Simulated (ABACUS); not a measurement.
SiC (Moissanite 3C):

```
Si C
1.0
     0.00000    2.17900    2.17900
     2.17900    0.00000    2.17900
     2.17900    2.17900    0.00000
Si C
1 1
Direct
  0.00000 0.00000 0.00000
  0.75000 0.75000 0.75000
```

```yaml
Program: ABACUS 3.10.1
Task: relaxation of cell and atoms
Functional: rPW86PBE
Potentials_or_basis: PseudoDojo NC SR 0.5 PBE stringent
Cutoff: 1116 eV
Density_cutoff: 4463 eV
Basis: plane waves
k_mesh: 8 × 8 × 8
Occupations: fermi-dirac, width 0.05 eV
Spin: no spin polarisation
```

At the start: pressure 8.8 GPa; volume 10.35 Å³/atom.

**Question.** How do energy, volume and symmetry change on relaxing?

**Answer.** Over 4 steps the energy falls by 11.8 meV/atom and the volume is 10.78 Å³/atom (+4.2 %); space group F-43m (No. 216, to 0.05 Å).

The path:
```
step  energy change (eV)  largest force (eV/Å)  pressure (GPa)  volume (Å³)
   1              0.0000                0.0000            8.82        20.69
   2             -0.0119                0.0000            6.08        20.95
   3             -0.0236                0.0000            0.22        21.54
   4             -0.0237                0.0000            0.01        21.57
```

Final structure:
```yaml
crystal:
  lattice:
    - [0.00000, 2.20928, 2.20928]
    - [2.20928, 0.00000, 2.20928]
    - [2.20928, 2.20928, 0.00000]
  atoms:
    - { symbol: Si, position: [0.00000, 0.00000, 0.00000] }
    - { symbol: C, position: [0.75000, 0.75000, 0.75000] }
```

Caveat: the potentials were made for another functional, which shifts forces and pressure.

Run time: the rPW86PBE cell relaxation behind this (2 atoms in its input) took 16 s (wall time) on 4 MPI ranks of Intel Xeon Platinum 8259CL (Skylake/Cascade Lake). The host was shared with other jobs, which can slow a run.
